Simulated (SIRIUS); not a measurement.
CrB2, 3 atoms in the cell. The structure is hexagonal, space group P6/mmm (No. 191). Conventional cell: a = 2.970 Å, b = 2.970 Å, c = 3.070 Å, α = 90.00°, β = 90.00°, γ = 120.00°. Cr (site symmetry 6/mmm) has 12 B at 2.30 Å as nearest neighbours. B (site symmetry -6m2) is surrounded by 3 B at 1.71 Å. 

| Quantity | Value |
| --- | --- |
| Program | SIRIUS 7.12.0 |
| Task | single point |
| Functional | PBE |
| Potentials or basis | all-electron FP-LAPW |
| Cutoff | 228 eV |
| Basis | apw+lo standard |
| k mesh | 8 × 8 × 7 |
| Occupations | fermi-dirac, width 0.05 eV |
| Spin | collinear spin, ferromagnetic start |
| Starting moments | [4.5, 0, 0] μB |
| Muffin tin radii | B 1.59, Cr 2.18 bohr |
| Basis cutoff (gk_cutoff) | 4.09 1/bohr |
| Cutoff of density and potential (pw_cutoff) | 21 1/bohr |
| lmax of the basis | 10 |
| lmax of density and potential | 8 |
| Valence relativity | iora |
| Core states | B none, Cr 1s2s2p |
| Local orbitals (radial functions) | B 11, Cr 13 |
| Reference energy of the basis | 0.43 Ha |
| Smallest sphere radius times basis cutoff | 6.5 |
| Start of the SCF | LDA density |

Potentials or basis: all-electron FP-LAPW, apw+lo standard.

Launch:

```console
$ OMP_NUM_THREADS=1 sirius.scf --input=sirius_start.json --output=start.json
$ OMP_NUM_THREADS=1 sirius.scf --input=sirius.json --output=output.json --task=1
```

Hardware: 1 thread of Arm Neoverse V2, with other jobs on the host.

Question: Estimate the wall time of this run.

Answer: Wall time 110 s on 1 thread of Arm Neoverse V2, on a shared host, peak memory 0.68 GiB. Counts: scf iterations 14, k points 40, plane waves 199, basis 314, bands 24.
